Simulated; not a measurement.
Input

```yaml
crystal:
  lattice:
    - [-2.2755, 2.2755, 2.2755]
    - [2.2755, -2.2755, 2.2755]
    - [2.2755, 2.2755, -2.2755]
  atoms:
    - { symbol: Eu, position: [0.0, 0.0, 0.0], spin: 7.0 }
hamiltonian:
  xc: pbe
  pseudopotentials:
    kind: paw
    paw:
      Eu: "pseudopotentials/Eu.paw"
basis:
  ecutwfc: 420
  fft_grid_basis: typed
kpoints:
  mp_grid: { grid: [10, 10, 10], shift: [0, 0, 0] }
magnetization:
  spin_polarized: true
scf:
  occupations: { method: fermi_dirac, width: 0.05 }
relax:
  max_steps: 60
  f_tol: 0.01
  cell: {}
```

Terminal output

```
Engine: dft, aarch64-unknown-linux-gnu
Pseudopotentials: kind: paw
Pseudopotential: Eu, paw, valence charge 17, recommended cutoff 420 eV (normal) 
Functional definition: PBE
  parameter kappa = 0.804
  parameter beta = 0.06672455060314922
  exchange = pbe_x(kappa = kappa, mu = beta*pi^2/3)
  correlation = pbe_c(beta = beta)
Crystal: 1 atoms, lattice volume = 47.129 Å³
Basis set: ecut = 420 eV, 935 PW (Γ), exchange–correlation on 54×54×54 points (8 copies of the dense FFT grid, shifted against one another)
Bands: 16, of which v1, the nominal top of the filled ones, is band 9 counted from 1 (8 counted from 0)
Symmetry: 48 space group operations
Space group: Im-3m (ITA 229), of the structure as read, at distance tolerance 3.6e-5 Å
Magnetic group: BNS 229.140 (UNI 1642), of the structure as read, at distance tolerance 3.6e-5 Å
k-points: 47 of 1000
Non-local potential: Eu, projectors of the file, l = 0: 3, l = 1: 2, l = 2: 2, l = 3: 3
PAW form: soft (Blöchl's): semilocal exchange-correlation on the pseudo side does not see the compensation charge
PAW one-centre angular grid: Eu, 590 points (default); XC on 64 Gauss nodes
Initial density: superposition of atomic densities (chi_scale 0.1, normalization cell)
Starting moments: Σ|m| = 7 μB on 1 of 1 site
Initial wavefunctions: pseudopotential atomic-orbital guess
Functional: x = pbe(κ = 0.804, μ = 0.2195149727645171), c = pbe(β = 0.06672455060314922)
iter 1 solved again at ethr=2.10e-3 eV; its pass at ethr=3.10e-3 eV (dr2=3.57e-1 eV) is discarded
SCF iter   1: F=—  HF=-8765.355008 eV  |F-HF|=—  |Δ(HF+E_count)|=         —  Δρ=4.66e-2 (↑4.66e-2 ↓1.83e-2)  dr2=3.63e-1  dr2_m=4.31e-1  M=7.184 μB ∫|m|=7.184 μB  β_m=0.30  ethr=2.10e-3  ⟨swp⟩=1.0  Hψ=8914  notcnv=0
Mixer restart at iter 1: flushing history
spin=Collinear: Kerker preconditioning applied to the charge; magnetization (m = ρ↑ − ρ↓) channel mixes plain (no charge-response kernel on spin).
SCF iter   2: F=—  HF=-8765.684047 eV  |F-HF|=—  |Δ(HF+E_count)|=   3.29e-1  Δρ=2.91e-2 (↑2.91e-2 ↓1.28e-2)  dr2=1.21e-1  dr2_m=1.81e-1  M=7.182 μB ∫|m|=7.182 μB  β_m=0.47  ethr=2.10e-3  ⟨swp⟩=3.0  Hψ=2970  notcnv=0
SCF iter   3: F=—  HF=-8766.121205 eV  |F-HF|=—  |Δ(HF+E_count)|=   4.37e-1  Δρ=1.65e-2 (↑1.65e-2 ↓4.00e-3)  dr2=7.51e-2  dr2_m=4.18e-2  M=7.247 μB ∫|m|=7.247 μB  β_m=0.71  ethr=7.12e-4  ⟨swp⟩=2.8  Hψ=3548  notcnv=0
SCF iter   4: F=—  HF=-8766.422302 eV  |F-HF|=—  |Δ(HF+E_count)|=   3.01e-1  Δρ=5.47e-3 (↑5.47e-3 ↓2.89e-3)  dr2=3.76e-2  dr2_m=1.98e-3  M=7.357 μB ∫|m|=7.357 μB  β_m=0.85  ethr=4.42e-4  ⟨swp⟩=3.3  Hψ=3887  notcnv=0
...
SCF iter   6: F=—  HF=-8766.475399 eV  |F-HF|=—  |Δ(HF+E_count)|=   7.31e-8  Δρ=5.43e-6 (↑5.43e-6 ↓1.11e-6)  dr2=1.17e-8  dr2_m=3.00e-9  M=7.312 μB ∫|m|=7.312 μB  β_m=0.94  ethr=1.17e-10  ⟨swp⟩=2.1  Hψ=2265  notcnv=0
SCF iter   7: F=—  HF=-8766.475399 eV  |F-HF|=—  |Δ(HF+E_count)|=   2.76e-8  Δρ=2.72e-6 (↑2.72e-6 ↓5.82e-7)  dr2=3.30e-9  dr2_m=7.78e-10  M=7.312 μB ∫|m|=7.312 μB  β_m=0.97  ethr=6.87e-11  ⟨swp⟩=2.0  Hψ=2302  notcnv=0
SCF iter   8: F=—  HF=-8766.475399 eV  |F-HF|=—  |Δ(HF+E_count)|=   5.25e-9  Δρ=3.42e-7 (↑3.42e-7 ↓1.27e-7)  dr2=3.91e-11  dr2_m=1.42e-11  M=7.312 μB ∫|m|=7.312 μB  β_m=0.99  ethr=1.94e-11  ⟨swp⟩=2.0  Hψ=2336  notcnv=0
SCF iter   9: F=—  HF=-8766.475399 eV  |F-HF|=—  |Δ(HF+E_count)|=  9.09e-11  Δρ=2.27e-7 (↑2.27e-7 ↓5.28e-8)  dr2=1.74e-11  dr2_m=5.73e-12  M=7.312 μB ∫|m|=7.312 μB  β_m=0.99  ethr=1.00e-12  ⟨swp⟩=2.4  Hψ=2004  notcnv=0
SCF iter  10: F=—  HF=-8766.475399 eV  |F-HF|=—  |Δ(HF+E_count)|=  4.18e-11  Δρ=7.93e-8 (↑7.93e-8 ↓2.35e-8)  dr2=2.19e-12  dr2_m=7.27e-13  M=7.312 μB ∫|m|=7.312 μB  β_m=1.00  ethr=1.00e-12  ⟨swp⟩=1.9  Hψ=1882  notcnv=0
SCF iter  11: F=-8766.475399 eV  HF=-8766.475399 eV  |F-HF|=5.46e-12  |Δ(HF+E_count)|=  7.28e-12  Δρ=1.08e-7 (↑1.08e-7 ↓3.28e-9)  dr2=4.18e-12  dr2_m=1.14e-12  M=7.312 μB ∫|m|=7.312 μB  ethr=1.00e-12  ⟨swp⟩=4.1  Hψ=5677  notcnv=0
SCF 5 converged in 11 iterations: F = -8766.475399 eV  dr2 = 4.18e-12
relax step   5: F+E_penalty+E_count = -8766.47539925 eV  Δ(F+E_penalty+E_count) = +2.122e-3 eV  max|allowed force component| = 0.000e0 eV/Å  Δτ_max = 0.0000 Å  P = -0.037 GPa  Ω = 42.242 Å³  stress off target by 3.67e-2 GPa  SCF on the basis re-selected at this cell (its energy is not comparable with the rows above)  (11 SCF iters)
basis re-selected at this cell: Δ(F+E_penalty+E_count) = +2.122e-3 eV, ΔP = -0.023 GPa vs the last step (what re-selecting the basis moved, of the pressure what is left beyond the Pulay correction that the steps carried, after the strain that the cell walked since its last selection, with what the two solves' SCF thresholds leave and, on support functions, any second-order correction that the steps lacked; it is no measure of the basis error at this ecutwfc). This SCF's stress stands 3.67e-2 GPa from its target on what of the cell is left free (relax.cell.stress_tol is 5.00e-2 GPa) and its largest allowed force component is 0.00e0 eV/Å (relax.f_tol is 1.00e-2 eV/Å): within both
SCF converged after 11 iterations
Magnetization: 7.3120 μB (12.1560 up, 4.8440 down)
Absolute magnetization: 7.3120 μB (∫|ρ↑−ρ↓|, with the PAW one-centre terms)
Spin contamination: 0.0042 ħ² per cell (⟨S²⟩ above its minimum at these occupations)
Per-site moments (μB) at R_I (Å): [(7.038668147562914, 1.5675141508323414)]
Free energy (F): -8766.475399 eV
Harris-Foulkes:  -8766.475399 eV  (|F-HF|=5.46e-12)
Internal energy: -8766.462432 eV  (E = F + TS)
E sigma→0 (E₀):  -8766.468915 eV
Entropy (-TS):   -0.012968 eV (-12.968 meV/atom)
Fermi energy:    9.121738 eV
--- Per-component energies (eV) ---
  E_band       = -46.224542
  E_kinetic    = 350.388697
  E_local      = -2154.423114  (includes V_loc(G=0)·N_el)
  E_nonlocal   = 473.580715
  E_hartree    = 854.162610
  E_xc         = -176.547439
  E_vxc        = -201.934792  (∫ρ·V_xc dr)
  E_paw        = -6387.894584  (= ΣΔE_a)
  E_vpaw       = -222.161386  (= ΣTr[D̂ρ^β])
  E_aug_tail   = -0.000000  (compensation charges beyond the density's cutoff)
  E_ewald      = -1725.729317
  E_smearing   = -0.012968  (= −TS)
  E_closure    = 0.000000  (closes the sum)
  Σ components = -8766.475399   (vs F -8766.475399, Δ=0.00e0)
--- Forces (eV/Å), atoms counted from 1 ---
  atom   1  Eu     0.00000000     0.00000000     0.00000000
  max |Σ_I F_I| component: 3.94e-31 eV/Å
--- Stress (GPa, compression-positive) ---
       -0.036656      -0.000000      -0.000000
       -0.000000      -0.036656       0.000000
       -0.000000       0.000000      -0.036656
  P = ⅓ Tr σ = -0.0367 GPa (-0.367 kbar)
--- Relaxed structure (4 steps of the walk, 4 accepted, 1 SCFs on fresh bases) ---
  F+E_penalty+E_count = -8766.47539925 eV   max|allowed force component| = 0.000e0 eV/Å   (the final SCF, on the basis selected at the relaxed cell)
  cell:  # Å, volume = 42.2416 Å³
    - [-2.1939508289493332, 2.1939508289493332, 2.1939508289493332]
    - [2.1939508289493332, -2.1939508289493332, 2.1939508289493332]
    - [2.1939508289493332, 2.1939508289493332, -2.1939508289493332]
  atoms:
    - { symbol: Eu, position: [0.0, 0.0, 0.0] }
```

Open f shells have many self-consistent states, so the state found may not be the lowest.

Time and hardware: the PBE relaxation behind this took 11 s on 4 threads (processor not recorded). The program was a development build.
